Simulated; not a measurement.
A run that asked for the observables at the nuclei.

```yaml
crystal:
  lattice:
    - [-5.04, 5.04, 5.04]
    - [5.04, -5.04, 5.04]
    - [5.04, 5.04, -5.04]
  atoms:
    - { symbol: In, position: [0.2, 0.34, 0.5] }
    - { symbol: Bi, position: [0.84, 0.7, 0.5] }
    - { symbol: Bi, position: [0.8, 0.3, 0.14] }
    - { symbol: Bi, position: [0.16, 0.66, 0.86] }
    - { symbol: Bi, position: [0.5, 0.2, 0.34] }
    - { symbol: Bi, position: [0.5, 0.84, 0.7] }
    - { symbol: Bi, position: [0.14, 0.8, 0.3] }
    - { symbol: Bi, position: [0.86, 0.16, 0.66] }
    - { symbol: Bi, position: [0.34, 0.5, 0.2] }
    - { symbol: Bi, position: [0.7, 0.5, 0.84] }
    - { symbol: Bi, position: [0.3, 0.14, 0.8] }
    - { symbol: Bi, position: [0.66, 0.86, 0.16] }
    - { symbol: O, position: [0.29, 0.57, 0.44] }
    - { symbol: O, position: [0.13, 0.85, 0.56] }
    - { symbol: O, position: [0.71, 0.15, 0.28] }
    - { symbol: O, position: [0.87, 0.43, 0.72] }
    - { symbol: O, position: [0.44, 0.29, 0.57] }
    - { symbol: O, position: [0.56, 0.13, 0.85] }
    - { symbol: O, position: [0.28, 0.71, 0.15] }
    - { symbol: O, position: [0.72, 0.87, 0.43] }
    - { symbol: O, position: [0.57, 0.44, 0.29] }
    - { symbol: O, position: [0.85, 0.56, 0.13] }
    - { symbol: O, position: [0.15, 0.28, 0.71] }
    - { symbol: O, position: [0.43, 0.72, 0.87] }
    - { symbol: O, position: [0.0, 0.19, 0.19] }
    - { symbol: O, position: [0.0, 0.81, 0.81] }
    - { symbol: O, position: [0.19, 0.0, 0.19] }
    - { symbol: O, position: [0.81, 0.0, 0.81] }
    - { symbol: O, position: [0.19, 0.19, 0.0] }
    - { symbol: O, position: [0.81, 0.81, 0.0] }
kpoints:
  mp_grid: { grid: [3, 3, 3] }
scf:
  occupations: { method: fermi_dirac, width: 0.01 }
hamiltonian:
  xc: pbe
  pseudopotentials: { kind: paw }
output:
  forces: true
  stress: true
  populations: true
  efg:
    quadrupole_moments_barn: { In: 0.772, Bi: -0.516, O: -0.02558 }
    contact_densities: true
  write_density: true
  write_potential: true
  elf: true
  volumetric_format: npy
relax:
  f_tol: 0.03
  max_steps: 40
```

```sh
dft run input.yaml --threads 4 --pin off --max-ram 8192MiB --backend cpu --events-out ev --progress --plain --runs-dir out
```

```
SCF iter   1: F=—  HF=-152148.056413 eV  |F-HF|=—  |Δ(HF+E_count)|=         —  Δρ=5.70e-3  dr2=1.98e-1  ethr=1.77e-3  ⟨swp⟩=6.0  Hψ=9203  notcnv=0  defer=4
preconditioner: auto → Resta (q_TF=auto, 2.476 Å⁻¹)  ε∞=3.7  [insulator: Δε(μ)=0.670 eV  Ē_g=16.952 eV  σ=0.010 eV  W_gap=1.00  n_scr=134 (ndim 8)  ℏωp=27.8 eV  f_vac=0.042  D(μ)=0.00/eV (n_scr^D=0)  ε∞_Penn≈3.7]
SCF iter   2: F=—  HF=-152148.052151 eV  |F-HF|=—  |Δ(HF+E_count)|=   4.26e-3  Δρ=5.12e-3  dr2=1.55e-1  ethr=6.93e-5  ⟨swp⟩=2.0  Hψ=3927  notcnv=0  defer=345
SCF iter   3: F=—  HF=-152148.039817 eV  |F-HF|=—  |Δ(HF+E_count)|=   1.23e-2  Δρ=2.46e-3  dr2=4.15e-2  ethr=5.42e-5  ⟨swp⟩=2.0  Hψ=3181  notcnv=0  defer=345
...
SCF iter   8: F=—  HF=-152161.692356 eV  |F-HF|=—  |Δ(HF+E_count)|=   1.78e-6  Δρ=1.91e-5  dr2=1.96e-6  ethr=2.17e-9  ⟨swp⟩=2.0  Hψ=3298  notcnv=0  defer=324
SCF iter   9: F=—  HF=-152161.692356 eV  |F-HF|=—  |Δ(HF+E_count)|=   3.10e-7  Δρ=4.82e-6  dr2=1.43e-7  ethr=6.84e-10  ⟨swp⟩=2.0  Hψ=2837  notcnv=0  defer=324
SCF iter  10: F=—  HF=-152161.692357 eV  |F-HF|=—  |Δ(HF+E_count)|=   1.88e-7  Δρ=4.54e-6  dr2=1.13e-7  ethr=3.50e-11  ⟨swp⟩=9.6  Hψ=16395  notcnv=0
SCF iter  11: F=-152161.692357 eV  HF=-152161.692357 eV  |F-HF|=6.55e-9  |Δ(HF+E_count)|=   4.98e-9  Δρ=1.03e-6  dr2=5.76e-9  ethr=3.50e-11  ⟨swp⟩=8.9  Hψ=15225  notcnv=0
SCF 40 converged in 11 iterations: F = -152161.692357 eV  dr2 = 5.76e-9
relax step  40: F+E_penalty+E_count = -152161.69235662 eV  Δ(F+E_penalty+E_count) = +8.996e-4 eV  max|allowed force component| = 2.181e-1 eV/Å  Δτ_max = 0.1022 Å  (11 SCF iters, rejected (line search))
```

(1) How does the run end?

Results:

(1) No converged result was reached. The program says:

```
Error: geometry relaxation did not converge after 40 steps: max|allowed force component| = 1.53e-1 eV/Å (threshold 3.0e-2). Raise `relax.max_steps` over both its present limit and 40, loosen `relax.f_tol`, or start from a geometry closer to equilibrium. Where this run's directory can be resumed (`checkpoint.write`), a resume goes on for up to `relax.max_steps` more
```

Run time: the run behind this (30 atoms in its input) lasted 28 min of wall time on 4 threads of Arm Neoverse V2. The host was shared, and the program was a development build.
